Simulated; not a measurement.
**Sr3AsN: a relaxation**

The task: find the equilibrium cell of Sr3AsN.

Method: DFT PBEsol, scalar-relativistic, plane waves, PAW.

1 further run of the same task is left out (it didn't finish).

## Step 1: The structure to begin with

It takes space group Pm-3m (No. 221, cubic). The conventional cell has a = 5.096 Å, b = 5.096 Å, c = 5.096 Å, α = 90.00°, β = 90.00°, γ = 90.00°. Sr (site symmetry 4/mmm) is surrounded by 2 N at 2.55 Å and 8 Sr at 3.60 Å and 4 As at 3.60 Å. Around As (site symmetry m-3m) lie 12 Sr at 3.60 Å. N (site symmetry m-3m) has 6 Sr at 2.55 Å as nearest neighbours.

Structure file:

```
Sr As N
1.0
     5.09567    0.00000    0.00000
     0.00000    5.09567    0.00000
     0.00000    0.00000    5.09567
Sr As N
3 1 1
Direct
  0.00000 0.50000 0.50000
  0.50000 0.00000 0.50000
  0.50000 0.50000 0.00000
  0.00000 0.00000 0.00000
  0.50000 0.50000 0.50000
```

The structure comes from the Materials Project (structure only).

## Step 2: Quick check of gap, pressure and forces

input.yaml reads:

```yaml
crystal:
  lattice:
    - [5.09566939, 0.0, 0.0]
    - [0.0, 5.09566939, 0.0]
    - [0.0, 0.0, 5.09566939]
  atoms:
    - { symbol: Sr, position: [0.0, 0.5, 0.5] }
    - { symbol: Sr, position: [0.5, 0.0, 0.5] }
    - { symbol: Sr, position: [0.5, 0.5, 0.0] }
    - { symbol: As, position: [0.0, 0.0, 0.0] }
    - { symbol: "N", position: [0.5, 0.5, 0.5] }
basis:
  ecutwfc: 420
kpoints:
  mp_grid: { grid: [4, 4, 4] }
hamiltonian:
  xc: pbesol
scf:
  occupations: { method: gaussian, width: 0.1 }
output:
  forces: true
  stress: true
  eigenvalues: true
```

On the command line:

```sh
$ dft run input.yaml --threads 4 --pin off --max-ram 9216MiB --backend cpu --events-out ev --progress --plain --runs-dir out
```

What it wrote:

```text
[... 36 lines left out ...]
SCF 1 converged in 7 iterations: F = -15672.765437 eV  dr2 = 5.04e-8
SCF converged after 7 iterations
Free energy (F): -15672.765437 eV
Harris-Foulkes:  -15672.765437 eV  (|F-HF|=1.30e-8)
Internal energy: -15672.765379 eV  (E = F + TS)
E sigma→0 (E₀):  -15672.765408 eV
Entropy (-TS):   -0.000058 eV (-0.012 meV/atom)
Fermi energy:    8.418365 eV
--- Per-component energies (eV) ---
  E_band       = -507.682004
  E_kinetic    = 968.717048
  E_local      = -4045.481423  (includes V_loc(G=0)·N_el)
  E_nonlocal   = -12.144978
  E_hartree    = 1567.701935
  E_xc         = -654.034783
  E_vxc        = -640.999768  (∫ρ·V_xc dr)
  E_paw        = -9848.806240  (= ΣΔE_a)
  E_vpaw       = 86.831519  (= ΣTr[D̂ρ^β])
  E_aug_tail   = 0.000095  (compensation charges beyond the density's cutoff)
  E_ewald      = -3650.114604
  E_core_change = 1.397570  (= ΣΔE_core)
  E_smearing   = -0.000058  (= −TS)
  E_closure    = 0.000000  (closes the sum)
  Σ components = -15672.765437   (vs F -15672.765437, Δ=0.00e0)
--- Forces (eV/Å), atoms counted from 1 ---
  atom   1  Sr    -0.00000000    -0.00000000     0.00000000
  atom   2  Sr    -0.00000000     0.00000000     0.00000000
  atom   3  Sr    -0.00000000    -0.00000000     0.00000000
  atom   4  As     0.00000000    -0.00000000    -0.00000000
  atom   5  N      0.00000000     0.00000000     0.00000000
  max |Σ_I F_I| component: 9.40e-30 eV/Å
--- Stress (GPa, compression-positive) ---
       -1.555071       0.000000       0.000000
        0.000000      -1.555071       0.000000
        0.000000       0.000000      -1.555071
  P = ⅓ Tr σ = -1.5551 GPa (-15.551 kbar)
--- Band table (eV; the first three rows and the last of 10) ---
  k-point 0: bands = ["-26.6595", "-26.5255", "-26.5255", "-26.3157", "-26.3157", "-26.3157", "-26.3144", "-26.3144", "-9.0670", "-9.0670", "-9.0670", "-8.7035", "-8.7035", "-8.7035", "-8.3242", "-8.3242", "-8.3242", "-3.7418", "-1.3589", "7.3215", "7.3215", "7.3215", "8.2064", "8.2064", "8.2064", "8.6118", "8.6516", "8.6516", "9.6018", "9.6018"]
  k-point 1: bands = ["-26.6424", "-26.5424", "-26.5252", "-26.3157", "-26.3157", "-26.3157", "-26.3146", "-26.3145", "-9.0161", "-9.0116", "-9.0116", "-8.7260", "-8.7260", "-8.7133", "-8.5027", "-8.3620", "-8.3620", "-3.4383", "-1.2522", "6.1299", "7.1109", "7.1485", "7.1485", "7.8424", "7.8424", "9.1596", "9.1864", "9.8365", "10.4858", "10.6395"]
  k-point 2: bands = ["-26.6148", "-26.5696", "-26.5248", "-26.3157", "-26.3157", "-26.3157", "-26.3147", "-26.3145", "-8.9304", "-8.9304", "-8.8790", "-8.7738", "-8.7738", "-8.7578", "-8.7231", "-8.4006", "-8.4006", "-3.1265", "-1.1396", "5.4660", "6.3650", "6.9789", "6.9789", "7.6623", "7.6623", "9.9426", "9.9873", "10.2012", "11.2775", "11.6352"]
  k-point 9: bands = ["-26.5689", "-26.5689", "-26.5689", "-26.3151", "-26.3151", "-26.3151", "-26.3147", "-26.3147", "-9.6097", "-9.0794", "-9.0794", "-9.0794", "-8.4858", "-8.4858", "-8.4858", "-8.1995", "-8.1995", "-2.1592", "-1.1683", "5.7150", "5.7150", "5.7150", "6.7814", "6.7814", "6.7814", "10.3170", "10.3170", "10.3170", "10.9895", "11.8536"]
```

Wall time 0.91 s (4 threads of Arm Neoverse V1, shared host); peak memory 0.42 GiB.

Read-out: pressure -1.6 GPa, largest force 0.00 eV/Å, gap on this mesh 0.41 eV. The gap decides the next run's mesh: 8×8×8 points and a smearing of 0.02 eV.

(Part 1 of 2 ends here.)
